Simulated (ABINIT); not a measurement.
Set up this calculation in ABINIT 10.8.3 (patched build), as the native input.

```
Task                : band structure
Functional          : r2SCAN
Potentials or basis : unnamed-code PAW PBE default generated set, frozen core
Cutoff              : 490 eV
k mesh              : 9 × 9 × 9
Occupations         : fermi-dirac, width 0.05 eV
Spin                : no spin polarisation
Fine-grid cutoff    : 979.61 eV
```

Crystal: ScS.

```
Sc S
1.0
     0.00000    2.58300    2.58300
     2.58300    0.00000    2.58300
     2.58300    2.58300    0.00000
Sc S
1 1
Direct
  0.50000 0.50000 0.50000
  0.00000 0.00000 0.00000
```

The input as run:

run.abi

```
ndtset 2

pp_dirpath "./"
pseudos "Sc.GGA_PBE-dft.xml, S.GGA_PBE-dft.xml"

acell 3*1.0
rprim
     0.0000000000     4.8811625799     4.8811625799
     4.8811625799     0.0000000000     4.8811625799
     4.8811625799     4.8811625799     0.0000000000
ntypat 2
znucl 21 16
natom 2
typat 1 2
xcart
     4.8811625799     4.8811625799     4.8811625799
     0.0000000000     0.0000000000     0.0000000000

ecut 489.804952 eV
pawecutdg 36.0

ixc -497498
usekden 1
pawxcdev 0

occopt 3
tsmear 0.00183747

nstep 100

iomode 3
prtwf 0
prteig 0
prtebands 0
enunit 1
prtden1 1
prtkden1 1

kptopt1 1
ngkpt1 9 9 9
nshiftk1 1
shiftk1 0.0 0.0 0.0
nband1 13
tolvrs1 1.0e-7

iscf2 -2
getden2 1
getkden2 1
nband2 19
nbdbuf2 4
tolwfr2 1.0e-11
kptopt2 -9
ndivsm2 8
prteig2 1
prtvol2 -3
kptbounds2
     0.0000000000     0.0000000000     0.0000000000
     0.5000000000     0.0000000000     0.5000000000
     0.5000000000     0.2500000000     0.7500000000
     0.3750000000     0.3750000000     0.7500000000
     0.0000000000     0.0000000000     0.0000000000
     0.5000000000     0.5000000000     0.5000000000
     0.6250000000     0.2500000000     0.6250000000
     0.5000000000     0.2500000000     0.7500000000
     0.5000000000     0.5000000000     0.5000000000
     0.3750000000     0.3750000000     0.7500000000
```

Potentials or basis: unnamed-code PAW PBE default generated set, frozen core.

Launch:

```sh
$ mpirun --bind-to none -np 4 abinit run.abi > log 2>&1
```

It gave:

| Item | Value |
| --- | --- |
| Pressure | 2.6 GPa |
| Band gap on the k mesh | none (metal or under the smearing width) |

Caveat: the PAW data sets were made with another functional, which shifts forces and pressure a little; the atomic spheres overlap.

Run time: 75 s on 4 MPI ranks on Arm Neoverse V2, with other jobs on the host, peak memory 0.92 GiB a rank.
